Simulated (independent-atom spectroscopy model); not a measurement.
# Nb₅Ga₃: calculated X-ray and electron spectroscopy data

Density 8.334 g/cm³ (from a cell in the Crystallography Open Database); formula mass 674 g/mol; mass fractions Nb 69.0 %, Ga 31.0 %.

**Photoelectron survey.** Peak areas are calculated for a homogeneous solid (computed cross sections, dipole angular factors, TPP-2M paths, tabulated binding energies of the elements, no chemical shifts). The TPP-2M gap parameter is set to 0, which shortens the paths if the solid is an insulator. At this photon energy non-dipole terms are ignored and TPP-2M is extrapolated. Listed are full shells bound by more than 14 eV, with kinetic energy above 150 eV and area above 1 % of the strongest (a doublet is listed only if both partners pass the cuts on binding and kinetic energy, and then whole if its stronger partner passes 1 %); Auger lines and the 2s levels of N, O and F are left out, and shallow levels are bands in real solids.

Conditions: photon energy 5414.7 eV, 60° between source and analyser.

| binding energy (eV) | assignment | relative intensity |
| --- | --- | --- |
| 30.8 | Nb 4p3/2 | 3.0 |
| 32.6 | Nb 4p1/2 | 1.7 |
| 56.4 | Nb 4s | 2.9 |
| 100.0 | Ga 3p3/2 | 3.2 |
| 103.5 | Ga 3p1/2 | 1.8 |
| 159.5 | Ga 3s | 4.3 |
| 202.3 | Nb 3d5/2 | 4.5 |
| 205.0 | Nb 3d3/2 | 3.2 |
| 360.6 | Nb 3p3/2 | 20.8 |
| 376.1 | Nb 3p1/2 | 11.4 |
| 466.6 | Nb 3s | 16.5 |
| 1116.4 | Ga 2p3/2 | 21.9 |
| 1143.2 | Ga 2p1/2 | 11.8 |
| 1299.0 | Ga 2s | 23.4 |
| 2371.0 | Nb 2p3/2 | 100.0 |
| 2465.0 | Nb 2p1/2 | 53.7 |
| 2698.0 | Nb 2s | 54.8 |

**X-ray optical constants.** Computed refractive index n = 1 − δ + iβ (Henke tables, independent atoms, no near-edge structure). The attenuation length counts photoabsorption alone, and no critical angle is given where β exceeds 0.3 δ.

```
hν (eV)          δ          β  attenuation length (μm)  critical angle (°)
    152  1.693e-02  1.071e-02                   0.0606                   –
    166  1.421e-02  9.156e-03                   0.0649                   –
    277  4.870e-03  7.966e-03                   0.0447                   –
  392.4  4.820e-03  4.775e-03                   0.0527                   –
  676.8  2.483e-03  1.123e-03                    0.130                   –
  929.7  1.375e-03  4.129e-04                    0.257                   –
 1486.7  5.873e-04  1.613e-04                    0.411                1.96
   3710  1.091e-04  2.065e-05                     1.29               0.847
   5770  4.584e-05  4.089e-06                     4.18               0.549
12398.4  9.754e-06  4.877e-07                     16.3               0.253
```

The total electron density is 2.22 per Å³.

**Photon attenuation.** Calculated by the mixture rule from the Elam, Ravel and Sieber tables (narrow beam).

| hν (keV) | μ/ρ (cm²/g) | half-value layer (mm) | photo (%) | coherent (%) | incoherent (%) |
| --- | --- | --- | --- | --- | --- |
| 5 | 424.3 | 0.00196 | 99.1 | 0.9 | 0.0 |
| 7.46 | 145.7 | 0.00571 | 98.1 | 1.8 | 0.0 |
| 12.2 | 77.58 | 0.0107 | 97.8 | 2.1 | 0.1 |
| 50 | 5.536 | 0.150 | 93.8 | 4.0 | 2.2 |
| 122.1 | 0.5450 | 1.53 | 70.0 | 8.6 | 21.4 |
| 200 | 0.2119 | 3.92 | 41.9 | 8.9 | 49.3 |
| 267 | 0.1451 | 5.73 | 26.4 | 7.5 | 66.1 |
| 300 | 0.1285 | 6.47 | 21.4 | 6.7 | 71.9 |
| 356 | 0.1102 | 7.55 | 15.5 | 5.7 | 78.9 |
| 511 | 0.08530 | 9.75 | 7.7 | 3.6 | 88.7 |

**X-ray fluorescence.** Simulated primary fluorescence of a thick homogeneous sample (Sherman equation, xraylib cascade cross sections); no secondary enhancement or detector response. Only a fixed set of main lines is modelled (Kα, Kβ; from Sc Lℓ, Lη, Lα, Lβ1-4,6,15, Lγ1-3; from Gd Mα and Mβ, which are rough), and Siegbahn partners within 80 eV are merged at their weighted mean. Lines under 1 keV or 0.3 % are left out.

Conditions: 17.479 keV photons, incidence 90°, take-off 30° from the surface.

| energy (keV) | assignment | relative intensity | depth (μm) |
| --- | --- | --- | --- |
| 9.243 | Ga Kα1,2 | 100.0 | 6.2 |
| 10.263 | Ga Kβ1,3 | 17.8 | 7.9 |

The depth is the 1/e sampling depth of each line in this geometry.
